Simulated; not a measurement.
# NbIr3: pressure against volume

NbIr3, Pm-3m, a = 3.922 Å. The structure is a COD entry; whether it is the stable form wasn't checked. The program: PBE, PAW, 420 eV, Γ-centred 12×12×12 mesh on 4 atoms, Gaussian smearing 0.10 eV; no spin polarisation. Symmetry fixes shape and atoms, so the cell is only scaled; pressure is positive in compression.

```
V (Å³/atom) P (GPa)
     13.268        ?
     13.720    37.06
     14.173    22.49
     14.625    10.25
     15.077    -0.05
     15.530    -8.69
     15.982   -15.94
     16.585   -23.79
```

Problem. Take V0 = 15.077 Å³/atom, count pressures from its P0 = -0.05 GPa, fit the third-order Birch–Murnaghan form to the other rows, and predict the missing pressure.

Solution. With the Eulerian strain f = ½[(V0/V)^(2/3) − 1] and y = (P − P0)/[3f(1 + 2f)^(5/2)], the form is the line y = B0 + 1.5 B0 (B0′ − 4) f. Rows (f, y): 0.03245, 325.7; 0.02104, 322.1; 0.01025, 318.4; -0.00977, 309.7; -0.01906, 306.3; -0.03079, 301.3. Means f = 0.0006867, y = 313.92; Σ(Δf)² = 0.003005, ΣΔfΔy = 1.175; the slope is their ratio. y = 313.6 + 391.2 f GPa, so B0 = 313.6 GPa and B0′ = 4 + 2 × (391.2)/(3 × 313.6) = 4.83. At V = 13.268, f = 0.04447, y = 331.00 and P = 54.59 GPa. The run gave 54.39 GPa, so the fit is 0.20 GPa too high, a small miss on the scale of the series.

Spin–orbit coupling is left out, which can shift energies with elements as heavy as these.

Wall-clock times with 4 atoms in the input, where recorded: PBE single point (7 runs), 14 to 21 s each; PBE cell relaxation, 1.8 min. They ran on one thread of Intel Xeon at 2.5 GHz (Skylake/Cascade Lake). Launch command: `dft run input.yaml --threads 1 --pin off --max-ram 2560MiB --backend cpu --events-out ev --progress --plain --runs-dir out`. This isn't a like-for-like benchmark. The hosts were shared, and the program was a development build.
